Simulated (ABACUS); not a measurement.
AgI (Iodargyrite) under changes of volume

One of the cells (34.302 Å³/atom); the others are scaled copies at fixed shape and fractional positions:

```
I Ag
1.0
     4.59000    0.00000    0.00000
    -2.29500    3.97506    0.00000
     0.00000    0.00000    7.52000
I Ag
2 2
Direct
  0.33333 0.66667 0.50000
  0.66667 0.33333 0.00000
  0.33333 0.66667 0.13000
  0.66667 0.33333 0.63000
```

| Item | Value |
| --- | --- |
| Program | ABACUS 3.10.1 |
| Functional | PBE |
| Potentials or basis | PseudoDojo NC SR 0.4.1 PBE standard |
| Cutoff | 1116 eV |
| Density cutoff | 4463 eV |
| Basis | plane waves |
| k mesh | 7 × 7 × 4 |
| Occupations | fermi-dirac, width 0.05 eV |
| Spin | no spin polarisation |

```csv
volume (Å³/atom),energy over the lowest point (meV/atom),pressure (GPa),largest force (eV/Å)
32.243,51.94,4.4,0.108
32.929,34.89,3.4,0.100
33.616,21.75,2.6,0.091
34.302,12.06,1.8,0.084
34.988,?,?,?
35.674,1.51,0.6,0.070
36.360,0.00,0.0,0.064
```

What does the run at 34.988 Å³/atom give?

Energy over the lowest point 5.43 meV/atom; pressure 1.2 GPa; largest force 0.077 eV/Å.

Worked out: A Birch-Murnaghan fit of order 3 (a polynomial in V^(-2/3)) to the other rows has its minimum at 36.49 Å³/atom, just outside them, with B0 = V·E''(V) = 26 GPa and B' = 5.4 at fixed shape and positions, which overstates the stiffness. It gives 5.43 meV/atom at 34.988 Å³/atom, against the run's 5.43, and -dE/dV = 1.2 GPa, against 1.2.

Energies are extrapolated to zero smearing.

Cost: 7 timed runs behind this (PBE equation of state; inputs of 4 atoms) took 59 to 82 s of wall time each (median 62 s), on 4 MPI ranks of Intel Xeon Platinum 8259CL (Skylake/Cascade Lake). Launch command: `OMP_NUM_THREADS=1 mpirun -np 4 abacus > log`. The hosts were shared with other jobs.
